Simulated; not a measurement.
## Mn vacancy in EuMn2P2, calculated

Computed with a plane-wave PAW code (scalar-relativistic, PAW set soft_2): PBEsol, collinear spin, 420 eV cutoff, k-mesh 3×3×3.

The relaxed host crystal (no gap at this level of theory):

```yaml
crystal:
  lattice:
    - [3.74346, 0.00000, 0.00000]
    - [-1.87173, 3.24193, 0.00000]
    - [0.00000, 0.00000, 6.72401]
  atoms:
    - { symbol: Eu, position: [0.00000, 0.00000, 0.00000] }
    - { symbol: Mn, position: [0.33333, 0.66667, 0.61521] }
    - { symbol: Mn, position: [0.66667, 0.33333, 0.38479] }
    - { symbol: P, position: [0.33333, 0.66667, 0.28218] }
    - { symbol: P, position: [0.66667, 0.33333, 0.71782] }
```

Supercell of 20 atoms, rows of the matrix [[0,0,1],[-2,0,0],[0,-2,0]] times the cell vectors; Mn vacancy at (0.333, 0.667, 0.615) in fractions of the cell above. Atoms are relaxed at the host's cell. The cell loses 1 of its 8 Mn, so this is a heavily defective crystal.

**Question.** How does the lattice relax around the defect?

**Answer.** Distances from the empty Mn site (Å), by shell of the perfect crystal:

```
shell      perfect crystal    relaxed, charge 0
  4 P  2.26 (2.24 to 2.27)  2.32 (2.28 to 2.33)
 3 Mn                 2.66                 2.66
```

| charge | moment of the cell (μB) | gap of the cell on the mesh (eV) |
| --- | --- | --- |
| 0 | 39.50 | 0.00 |

At charge 0 the unpaired electrons sit on atoms with moments (μB): 4 Eu of 6.49 to 6.53, 7 Mn of 1.15 to 2.10.

Formation energy of the neutral defect: 1.62 eV, taking atoms from and to the elements' standard states (no corrections for gases), so it belongs to those chemical potentials alone.

Caveats: 4f shell without a U, which puts 4f levels too near the Fermi level; open f or d shells may hold a state above the lowest; small supercell, so energies and levels can be off by tenths of an eV; the atoms kept the symmetry of the start, so a distorted state could lie lower.

Wall time of the runs, where recorded: PBEsol single point (20 atoms), 5 s; PBEsol cell relaxation (2 runs, 5 atoms), 5.7 to 8 s each; PBEsol relaxation (19 atoms), 45 s. They ran on 8 threads of AMD EPYC 9R45 (Zen 5). Launch command: `dft run input.yaml --threads 8 --pin off --max-ram 14336MiB --backend cpu --events-out ev --progress --plain --runs-dir out`. This isn't a like-for-like benchmark. The machines were shared with other jobs. The program was a development build.
